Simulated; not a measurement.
Input file:

```yaml
crystal:
  lattice:
    - [9.0, 0.0, 0.0]
    - [0.0, 9.3, 0.0]
    - [0.0, 0.0, 3.9755426005]
  atoms:
    - { symbol: Ta, position: [0.5, 0.5, 0.0], spin: 1.5 }
    - { symbol: "N", position: [0.5, 0.5, 0.465], spin: 0.5 }
basis:
  ecutwfc: 420
kpoints:
  mp_grid: { grid: [1, 1, 16] }
hamiltonian:
  xc: pbe
scf:
  occupations: { method: gaussian, width: 0.05 }
output:
  forces: true
  stress: true
  eigenvalues: true
  populations: true
  write_density: true
  write_potential: true
  elf: true
  volumetric_format: npy
magnetization:
  spin_polarized: true
relax:
  adjacent_minimum: "off"
  f_tol: 0.01
  max_steps: 45
  cell: { fix: [a, b, alpha, beta, gamma], stress_tol: 0.03 }
```

Launched with
```bash
dft run input.yaml --threads 2 --pin off --max-ram 5120MiB --backend cpu --events-out ev --progress --plain --runs-dir out
```

The calculation used DFT PBE, scalar-relativistic, plane waves, PAW.

Part of what the program printed, abridged (final results; tables in files aren't shown):

```
the starting moments were not kept: 1 of 2 ended reversed and 1 kept their direction, counting a site from 0.1 of the cell's largest site moment. The largest reversed, site 1 (counted from 0, in the order of the report's site_moments_mub), started with +0.5 μB and closes at -9.1e-2 μB in its sphere.
SCF 7 converged in 8 iterations: F = -10312.195583 eV  dr2 = 7.09e-14
WARN: The output density's exchange-correlation potential varies sharply where the density is thin. Do not read a vacuum level from v_tot or v_xc, or from such a field of the output density. On a cell that repeats whose density bears no net charge and no dipole along the vacuum's axis use v_es (v_loc + v_h of the components); under efield.dipole_correction with no amplitude use v_es + v_field, which holds any external_charges[].barrier, or the levels of the report's work_function block, which leave it out; under a non-zero efield.amplitude the vacuum is tilted and has no level; on a cell that repeats and bears such a dipole with no correction it is tilted too, and efield.dipole_correction wi ...
SCF converged after 8 iterations
Magnetization: 2.0000 μB (10.0000 up, 8.0000 down)
Absolute magnetization: 2.2139 μB (∫|ρ↑−ρ↓|, with the PAW one-centre terms)
Spin contamination: 0.0107 ħ² per cell (⟨S²⟩ above its minimum at these occupations)
Per-site moments (μB) at R_I (Å): [(0.49662543, 0.80439791), (-0.09071950, 0.80439791)]
Free energy (F): -10312.195583 eV
Harris-Foulkes:  -10312.195583 eV  (|F-HF|=3.64e-12)
Internal energy: -10312.195583 eV  (E = F + TS)
E sigma→0 (E₀):  -10312.195583 eV
Entropy (-TS):    0.000000 eV ( 0.000 meV/atom)
Fermi energy:    -2.618566 eV
--- Per-component energies (eV) ---
  E_band       = -435.680578
  E_kinetic    = 489.359237
  E_local      = -3507.787174  (includes V_loc(G=0)·N_el)
  E_nonlocal   = 60.251696
  E_hartree    = 1463.401428
  E_xc         = -273.640367
  E_vxc        = -273.567763  (∫ρ·V_xc dr)
  E_paw        = -8523.085669  (= ΣΔE_a)
  E_vpaw       = -130.739653  (= ΣTr[D̂ρ^β])
  E_aug_tail   = 0.000223  (compensation charges beyond the density's cutoff)
  E_ewald      = -20.694957
  E_smearing   =  0.000000  (= −TS)
--- Forces (eV/Å), atoms counted from 1 ---
  atom   1  Ta     0.00000000     0.00000000    -0.00022951
  atom   2  N      0.00000000     0.00000000     0.00022662
--- Stress (GPa, compression-positive) ---
       -0.018716       0.000000       0.000000
        0.000000      -0.012722       0.000000
        0.000000       0.000000      -0.009845
  P = ⅓ Tr σ = -0.0138 GPa (-0.138 kbar)
--- Band table (eV; the first three rows and the last of 18) ---
  k-point 0 ↑: bands = ["-71.3574", "-38.1506", "-38.1503", "-37.5996", "-16.0815", "-3.9285", "-3.9274", "-3.9264", "-3.0898", "-2.7696", "-2.4647", "-1.7278", "-1.7277", "0.9612"]
  k-point 1 ↑: bands = ["-71.3574", "-38.1505", "-38.1501", "-37.6019", "-16.0262", "-4.0708", "-4.0700", "-3.9196", "-3.0833", "-3.0104", "-2.4576", "-1.5447", "-1.5442", "0.9958"]
  k-point 2 ↑: bands = ["-71.3573", "-38.1500", "-38.1496", "-37.6086", "-15.8632", "-4.3959", "-4.3954", "-3.9427", "-3.5962", "-3.0648", "-2.4372", "-1.1070", "-1.1049", "1.0954"]
  k-point 8 ↓: bands = ["-70.8524", "-37.2834", "-37.2828", "-37.2366", "-14.2334", "-7.8795", "-5.6090", "-5.6088", "-1.7226", "-1.2308", "-0.6765", "2.5729", "2.5996", "2.6534"]
--- Relaxed structure (6 steps of the walk, 6 accepted, 1 SCFs on fresh bases) ---
  F+E_penalty+E_count = -10312.19558344 eV   max|allowed force component| = 2.281e-4 eV/Å   (the final SCF, on the basis selected at the relaxed cell)
  cell:  # Å, volume = 326.4487 Å³
    - [9.0, 0.0, 0.0]
    - [0.0, 9.3, 0.0]
    - [0.0, 0.0, 3.90022391]
  atoms:
    - { symbol: Ta, position: [0.5, 0.5, -0.01749276] }
    - { symbol: N, position: [0.5, 0.5, 0.48249276] }
--- Löwdin populations: 2 sites ---
  site symbol q [e]    m [muB]
     0     Ta     11.9571     2.0951
     1      N      5.9357    -0.1139
  spilling = 0.005954 (of n_electrons = 18.000000)
```

The relaxation met its thresholds.

Time: 100 s on 2 threads of Intel(R) Xeon(R) Processor @ 2.50GHz (Skylake/Cascade Lake), with other jobs on the host, peak memory 0.57 GiB.

Spin-orbit coupling is left out, which matters for the bands of heavy elements.